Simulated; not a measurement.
# TaTe4: one candidate structure

Where does TaTe4 go from the start given, structure listed in a database for this formula (P4/mcc, No. 124)?

Computed with an electronic-structure code (DFT PBE, scalar-relativistic, plane waves, PAW, unless a step's input says otherwise).

## 1. The system as given

Symmetry: P4/mcc, No. 124, tetragonal system. Conventional cell: a = 6.631 Å, b = 6.631 Å, c = 6.930 Å, α = 90.00°, β = 90.00°, γ = 90.00°. Ta (site symmetry 422) has 8 Te at 2.89 Å as nearest neighbours. Te (site symmetry m) has 2 Ta at 2.89 Å and 3 Te at 3.00 to 3.27 Å as nearest neighbours.

As a file:

```
CELL_PARAMETERS angstrom
6.63093 0.00000 0.00000
0.00000 6.63093 0.00000
0.00000 0.00000 6.93026
ATOMIC_POSITIONS crystal
Ta 0.00000 0.00000 0.25000
Ta 0.00000 0.00000 0.75000
Te 0.32085 0.13785 0.00000
Te 0.67915 0.86215 0.00000
Te 0.13785 0.32085 0.50000
Te 0.67915 0.13785 0.50000
Te 0.32085 0.86215 0.50000
Te 0.86215 0.67915 0.50000
Te 0.86215 0.32085 0.00000
Te 0.13785 0.67915 0.00000
```

## 2. A first look at the start

input.yaml

```yaml
crystal:
  lattice:
    - [6.63092989, 0.0, 0.0]
    - [0.0, 6.63092989, 0.0]
    - [0.0, 0.0, 6.93025879]
  atoms:
    - { symbol: Ta, position: [0.0, 0.0, 0.25] }
    - { symbol: Ta, position: [0.0, 0.0, 0.75] }
    - { symbol: Te, position: [0.32084648, 0.13784829, 0.0] }
    - { symbol: Te, position: [0.67915352, 0.86215171, 0.0] }
    - { symbol: Te, position: [0.13784829, 0.32084648, 0.5] }
    - { symbol: Te, position: [0.67915352, 0.13784829, 0.5] }
    - { symbol: Te, position: [0.32084648, 0.86215171, 0.5] }
    - { symbol: Te, position: [0.86215171, 0.67915352, 0.5] }
    - { symbol: Te, position: [0.86215171, 0.32084648, 0.0] }
    - { symbol: Te, position: [0.13784829, 0.67915352, 0.0] }
basis:
  ecutwfc: 420
kpoints:
  mp_grid: { grid: [4, 4, 4] }
hamiltonian:
  xc: pbe
scf:
  occupations: { method: gaussian, width: 0.1 }
  lower_state_search: "off"
output:
  forces: true
  stress: true
  eigenvalues: true
```

Run with:

```bash
$ dft run input.yaml --threads 1 --pin off --max-ram 2560MiB --backend cpu --events-out ev --progress --plain --runs-dir out
```

The program printed (excerpt; [...] marks lines left out):

```text
[...]
SCF converged after 7 iterations
Free energy (F): -75706.648730 eV
[...]
E sigma→0 (E₀):  -75706.640887 eV
Entropy (-TS):   -0.015686 eV (-1.569 meV/atom)
Fermi energy:    10.363309 eV
[...]
--- Forces (eV/Å), atoms counted from 1 ---
  atom   1  Ta     0.00000000     0.00000000     0.00000000
  atom   2  Ta     0.00000000     0.00000000     0.00000000
  atom   3  Te     0.04101527     0.12940257     0.00000000
  atom   4  Te    -0.04101527    -0.12940257     0.00000000
  atom   5  Te     0.12940257     0.04101527     0.00000000
  atom   6  Te    -0.04101527     0.12940257     0.00000000
  atom   7  Te     0.04101527    -0.12940257     0.00000000
  atom   8  Te    -0.12940257    -0.04101527     0.00000000
[...]
--- Stress (GPa, compression-positive) ---
        0.661247       0.000000       0.000000
        0.000000       0.661247       0.000000
        0.000000       0.000000       0.276839
  P = ⅓ Tr σ = 0.5331 GPa (5.331 kbar)
--- Band table (eV; the first three rows and the last of 18) ---
[...]
```

It took 24 s on 1 thread of Arm Neoverse V2, shared host; peak memory 0.71 GiB.

Read-out: pressure 0.5 GPa, largest force 0.14 eV/Å, gap on this mesh none (metal). The gap decides the next run's mesh: 6×6×6 points.

## 3. Relaxing cell and atoms

input.yaml, as its differences from that of step 2:

```diff
@@ -19,3 +19,3 @@
 kpoints:
-  mp_grid: { grid: [4, 4, 4] }
+  mp_grid: { grid: [6, 6, 6] }
 hamiltonian:
@@ -24,3 +24,2 @@
   occupations: { method: gaussian, width: 0.1 }
-  lower_state_search: "off"
 output:
@@ -29 +28,6 @@
   eigenvalues: true
+relax:
+  adjacent_minimum: "off"
+  f_tol: 0.01
+  max_steps: 80
+  cell: { stress_tol: 0.05 }
```

Run with:

```bash
$ dft run input.yaml --threads 1 --pin off --max-ram 2560MiB --backend cpu --events-out ev --progress --plain --runs-dir out
```

The program printed (excerpt; [...] marks lines left out):

```text
Warning: RAYON_NUM_THREADS=1 ignored (pool sized by the plan → 1); use --threads N
[...]
Pseudopotentials: kind: paw
Pseudopotential: Ta, paw, valence charge 13, recommended cutoff 420 eV (normal), Ta.paw
Pseudopotential: Te, paw, valence charge 16, recommended cutoff 420 eV (normal), Te.paw
Functional definition: PBE
[...]
Crystal: 10 atoms, lattice volume = 304.718 Å³
Basis set: ecut = 420 eV, 5895 PW (Γ), exchange–correlation on 90×90×96 points (8 copies of the dense FFT grid, shifted against one another)
Bands: 93, of which v1, the nominal top of the filled ones, is band 77 counted from 1 (76 counted from 0)
Symmetry: 16 space group operations
Space group: P4/mcc (ITA 124), of the structure as read, at distance tolerance 6.7e-5 Å
k-points: 40 of 216
[...]
  F+E_penalty+E_count = -75706.65041292 eV   max|allowed force component| = 2.249e-3 eV/Å   (the final SCF, on the basis selected at the relaxed cell)
  cell:  # Å, volume = 305.5380 Å³
    - [6.64327147772787, -9.488964412851661e-35, 0.0]
    - [0.0, 6.64327147772787, 0.0]
    - [0.0, 0.0, 6.923110702618607]
  atoms:
    - { symbol: Ta, position: [-2.616108908937365e-20, 9.810408408515118e-21, 0.25] }
    - { symbol: Ta, position: [-2.6161089089373657e-20, 9.810408408515128e-21, 0.75] }
    - { symbol: Te, position: [0.32107491478167355, 0.1397976131609704, 0.0] }
    - { symbol: Te, position: [0.6789250852183266, 0.8602023868390296, 0.0] }
    - { symbol: Te, position: [0.1397976131609704, 0.32107491478167355, 0.5] }
    - { symbol: Te, position: [0.6789250852183266, 0.1397976131609704, 0.5] }
    - { symbol: Te, position: [0.32107491478167355, 0.8602023868390296, 0.5] }
    - { symbol: Te, position: [0.8602023868390296, 0.6789250852183266, 0.5] }
    - { symbol: Te, position: [0.8602023868390296, 0.32107491478167355, 0.0] }
    - { symbol: Te, position: [0.1397976131609704, 0.6789250852183266, 0.0] }
```

It took 4.4 min on 1 thread of Arm Neoverse V2, shared host; peak memory 1 GiB.

Relaxation path:

| step | E - E(step 1) (eV/cell) | largest force component (eV/Å) | pressure (GPa) | volume (Å³) |
| --- | --- | --- | --- | --- |
| 1 | 0.0000 | 0.1197 | 0.54 | 304.72 |
| 2 | 0.0215 | 0.2264 | -0.63 | 303.54 |
| 3 | -0.0082 | 0.0022 | -0.03 | 305.54 |
| 4 | -0.0084 | 0.0022 | -0.03 | 305.54 |

Step 1 is the start. Step 4 repeats the geometry before it on a plane-wave basis chosen anew for that cell, so its energy need not be comparable with the rows above. Step 2 was tried and not accepted.

|  | before | after | change |
| --- | --- | --- | --- |
| a (Å) | 6.631 | 6.643 | +0.2 % |
| b (Å) | 6.631 | 6.643 | +0.2 % |
| c (Å) | 6.930 | 6.923 | -0.1 % |
| volume (Å³/atom) | 30.47 | 30.55 | +0.3 % |
| shortest distance (Å) | 2.892 | 2.900 | +0.3 % |
| space group (0.01 Å) | P4/mcc | P4/mcc | same |

The run keeps the 16 symmetry operations of the start, so it could not have lowered the symmetry.

## 4. Changing settings: xc lda, occupations.method methfessel_paxton, occupations.width 0.3

input.yaml

```yaml
crystal:
  lattice:
    - [6.6432714777, 0.0, 0.0]
    - [0.0, 6.6432714777, 0.0]
    - [0.0, 0.0, 6.9231107026]
  atoms:
    - { symbol: Ta, position: [0.0, 0.0, 0.25] }
    - { symbol: Ta, position: [0.0, 0.0, 0.75] }
    - { symbol: Te, position: [0.3210749148, 0.1397976132, 0.0] }
    - { symbol: Te, position: [0.6789250852, 0.8602023868, 0.0] }
    - { symbol: Te, position: [0.1397976132, 0.3210749148, 0.5] }
    - { symbol: Te, position: [0.6789250852, 0.1397976132, 0.5] }
    - { symbol: Te, position: [0.3210749148, 0.8602023868, 0.5] }
    - { symbol: Te, position: [0.8602023868, 0.6789250852, 0.5] }
    - { symbol: Te, position: [0.8602023868, 0.3210749148, 0.0] }
    - { symbol: Te, position: [0.1397976132, 0.6789250852, 0.0] }
basis:
  ecutwfc: 420
kpoints:
  mp_grid: { grid: [6, 6, 6] }
hamiltonian:
  xc: lda
scf:
  occupations: { method: methfessel_paxton, width: 0.3 }
output:
  forces: true
  eigenvalues: true
  stress: true
```

Run with:

```bash
$ dft run input.yaml --threads 1 --pin off --max-ram 2560MiB --backend cpu --events-out ev --progress --plain --runs-dir out
```

The program printed (excerpt; [...] marks lines left out):

```text
Warning: RAYON_NUM_THREADS=1 ignored (pool sized by the plan → 1); use --threads N
[...]
[... 3 set-up lines as earlier in the session ...]
Functional definition: SPW92
[...]
Crystal: 10 atoms, lattice volume = 305.538 Å³
Basis set: ecut = 420 eV, 5951 PW (Γ)
Bands: 93, of which v1, the nominal top of the filled ones, is band 77 counted from 1 (76 counted from 0)
[... 2 set-up lines as earlier in the session ...]
k-points: 40 of 216
[...]
SCF iter   1: F=—  HF=-73985.130257 eV  |F-HF|=—  |Δ(HF+E_count)|=         —  Δρ=5.92e-3  dr2=7.48e-2  ethr=1.77e-3  ⟨swp⟩=6.4  Hψ=14367  notcnv=0
[...]
Free energy (F): -73985.111305 eV
[...]
E sigma→0 (E₀):  -73985.113875 eV
Entropy (-TS):   0.010281 eV (1.028 meV/atom)
Fermi energy:    9.901037 eV
[...]
--- Forces (eV/Å), atoms counted from 1 ---
  atom   1  Ta    -0.00000000     0.00000000    -0.00000000
  atom   2  Ta     0.00000000     0.00000000     0.00000000
  atom   3  Te    -0.27294948    -0.23716587    -0.00000000
  atom   4  Te     0.27294948     0.23716587     0.00000000
  atom   5  Te    -0.23716587    -0.27294948    -0.00000000
  atom   6  Te     0.27294948    -0.23716587     0.00000000
  atom   7  Te    -0.27294948     0.23716587    -0.00000000
  atom   8  Te     0.23716587     0.27294948     0.00000000
[...]
--- Stress (GPa, compression-positive) ---
       -4.500085      -0.000000      -0.000000
       -0.000000      -4.500085      -0.000000
       -0.000000      -0.000000      -4.191950
  P = ⅓ Tr σ = -4.3974 GPa (-43.974 kbar)
--- Band table (eV; the first three rows and the last of 40) ---
[...]
```

Wall time 49 s (1 thread of Arm Neoverse V2, shared host); peak memory 0.95 GiB.

| run | ending | energy change | pressure (GPa) | gap (eV) | force (eV/Å) | cycles | time |
| --- | --- | --- | --- | --- | --- | --- | --- |
| step 3 | converged | - | 0.0 | 0.00 | 0.00 | - | 4.4 min |
| variant | converged | not comparable | -4.4 | 0.00 | 0.36 | 7 | 49 s |

After a change of functional the difference of the totals has no physical meaning; the pressure goes from 0.0 to -4.4 GPa and the largest force goes from 0.00 to 0.36 eV/Å. The smearing changed too.

## 5. Results

Formation energies count from the elements, computed with the same settings in runs not shown here.

| quantity | value |
| --- | --- |
| cell | a = 6.643 Å, b = 6.643 Å, c = 6.923 Å, α = 90.00°, β = 90.00°, γ = 90.00° |
| space group | P4/mcc (No. 124) |
| volume | 30.55 Å³/atom |
| gap on the mesh | none (metal) |
| formation energy from the elements | -0.247 eV/atom |

**Reading.** The space group stayed P4/mcc, and from the first guess the volume went from 30.47 to 30.55 Å³/atom. With -0.25 eV/atom it lies under the elements, which doesn't yet make it stable against other compounds of them. Spin-orbit coupling is left out for Ta, Te.
